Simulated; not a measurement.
A plane-wave DFT run (scalar-relativistic PAW potentials unless the input names others): input and command.

```yaml
crystal:
  lattice:
    - [4.1826035634, 0.0, 0.0]
    - [-2.0913017817, 3.6222409398, 0.0]
    - [0.0, 0.0, 5.1804037283]
  atoms:
    - { symbol: Ba, position: [0.0, 0.0, 0.0] }
    - { symbol: Al, position: [0.66666667, 0.33333333, 0.5] }
    - { symbol: Ge, position: [0.33333333, 0.66666667, 0.5] }
basis:
  ecutwfc: "120 eV"
kpoints:
  mp_grid: { grid: [12, 12, 8] }
hamiltonian:
  xc: lda
scf:
  occupations: { method: gaussian, width: 0.1 }
  max_iter: 50
output:
  forces: true
  eigenvalues: true
  stress: true
```

```bash
dft run input.yaml --threads 1 --pin off --max-ram 1331MiB --backend cpu --events-out ev --progress --plain --runs-dir out
```

Abridged log:
```
Pseudopotentials: kind: paw
Pseudopotential: Ba, paw, valence charge 10, recommended cutoff 420 eV (normal)
Pseudopotential: Al, paw, valence charge 3, recommended cutoff 420 eV (normal)
Pseudopotential: Ge, paw, valence charge 14, recommended cutoff 420 eV (normal)
Functional definition: SPW92
Crystal: 3 atoms, lattice volume = 78.485 Å³
Basis set: ecut = 120 eV, 225 PW (Γ)
Bands: 18, of which v1, the nominal top of the filled ones, is band 14 counted from 1 (13 counted from 0)
Symmetry: 12 space group operations
Space group: P-6m2 (ITA 187), of the structure as read, at distance tolerance 4.3e-5 Å
k-points: 95 of 1152 (time reversal used)
Initial density: superposition of atomic densities (neutral atoms: chi_scale 0, normalization atom), corrected by the library's trained network
Initial wavefunctions: pseudopotential atomic-orbital guess
Functional: x = slater, c = lda
SCF iter   1: F=—  HF=-10424.039524 eV  |F-HF|=—  |Δ(HF+E_count)|=         —  Δρ=2.93e-1  dr2=3.05e1  ethr=1.77e-3  ⟨swp⟩=5.3  Hψ=8953  notcnv=0
SCF iter   2: F=—  HF=-10390.560306 eV  |F-HF|=—  |Δ(HF+E_count)|=    3.35e1  Δρ=1.65e-1  dr2=3.32e1  ethr=1.77e-3  ⟨swp⟩=4.9  Hψ=6585  notcnv=0  defer=18
SCF iter   3: F=—  HF=-10376.646050 eV  |F-HF|=—  |Δ(HF+E_count)|=    1.39e1  Δρ=2.39e-2  dr2=5.85e-1  ethr=1.77e-3  ⟨swp⟩=4.5  Hψ=5807  notcnv=0  defer=13
SCF iter   4: F=—  HF=-10376.466167 eV  |F-HF|=—  |Δ(HF+E_count)|=   1.80e-1  Δρ=4.04e-3  dr2=2.58e-2  ethr=1.77e-3  ⟨swp⟩=2.3  Hψ=3356  notcnv=0  defer=2
SCF iter   5: F=—  HF=-10376.460185 eV  |F-HF|=—  |Δ(HF+E_count)|=   5.98e-3  Δρ=1.89e-3  dr2=5.64e-3  ethr=9.57e-5  ⟨swp⟩=2.1  Hψ=2173  notcnv=0  defer=3
SCF iter   6: F=—  HF=-10376.459025 eV  |F-HF|=—  |Δ(HF+E_count)|=   1.16e-3  Δρ=5.62e-4  dr2=4.96e-4  ethr=2.09e-5  ⟨swp⟩=2.0  Hψ=2058  notcnv=0  defer=2
SCF iter   7: F=—  HF=-10376.458960 eV  |F-HF|=—  |Δ(HF+E_count)|=   6.58e-5  Δρ=1.35e-4  dr2=2.95e-5  ethr=1.84e-6  ⟨swp⟩=2.0  Hψ=1969  notcnv=0  defer=2
SCF iter   8: F=—  HF=-10376.458958 eV  |F-HF|=—  |Δ(HF+E_count)|=   1.43e-6  Δρ=3.75e-5  dr2=1.92e-6  ethr=1.09e-7  ⟨swp⟩=2.2  Hψ=2206  notcnv=0  defer=2
SCF iter   9: F=—  HF=-10376.458958 eV  |F-HF|=—  |Δ(HF+E_count)|=   1.71e-7  Δρ=1.26e-5  dr2=2.01e-7  ethr=7.12e-9  ⟨swp⟩=2.5  Hψ=2441  notcnv=0  defer=2
SCF iter  10: F=-10376.458958 eV  HF=-10376.458958 eV  |F-HF|=1.10e-9  |Δ(HF+E_count)|=   1.12e-8  Δρ=2.26e-6  dr2=5.79e-9  ethr=3.70e-10  ⟨swp⟩=4.6  Hψ=5493  notcnv=0
SCF 1 converged in 10 iterations: F = -10376.458958 eV  dr2 = 5.79e-9
SCF converged after 10 iterations
Free energy (F): -10376.458958 eV
Harris-Foulkes:  -10376.458958 eV  (|F-HF|=1.10e-9)
Internal energy: -10376.445338 eV  (E = F + TS)
E sigma→0 (E₀):  -10376.452148 eV
Entropy (-TS):   -0.013619 eV (-4.540 meV/atom)
Fermi energy:    8.629769 eV
--- Forces (eV/Å), atoms counted from 1 ---
  atom   1  Ba     0.00000000     0.00000000     0.00000000
  atom   2  Al     0.00000000     0.00000000     0.00000000
  atom   3  Ge     0.00000000     0.00000000     0.00000000
--- Stress (GPa, compression-positive) ---
      -22.488237       0.000000       0.000000
        0.000000     -22.488237       0.000000
        0.000000       0.000000      -9.898489
  P = ⅓ Tr σ = -18.2917 GPa (-182.917 kbar)
```

**Question.** What is wrong with this input?

**Answer.** The fault is a cutoff far too low (basis.ecutwfc: 420 → "120 eV", the first being the value of the sound run). Setting it back cures it. The log, from which this was withheld above, says: «Warning: basis.ecutwfc = 120 eV is below the records' recommended 420 eV, and the density's cutoff is lower with it unless basis.ecutrho_ratio is high enough to keep the records' density cutoff: compare with a run at a higher cutoff» The run converged all the same, with an energy at zero smearing 44.4 eV/atom above the reference's, pressure -18.29 GPa, largest force 0.000 eV/Å, no gap on the mesh, so convergence alone doesn't show that an input is right. A reference run from the same start on usual settings converged with pressure 1.83 GPa, largest force 0.000 eV/Å, no gap on the mesh.

Timing: of two timed runs behind this (inputs of 3 atoms), the shorter took 8.4 s of wall time and the longer 29 s, on one thread (processor not recorded). Among them: LDA single point, 29 s. The program was a development build.
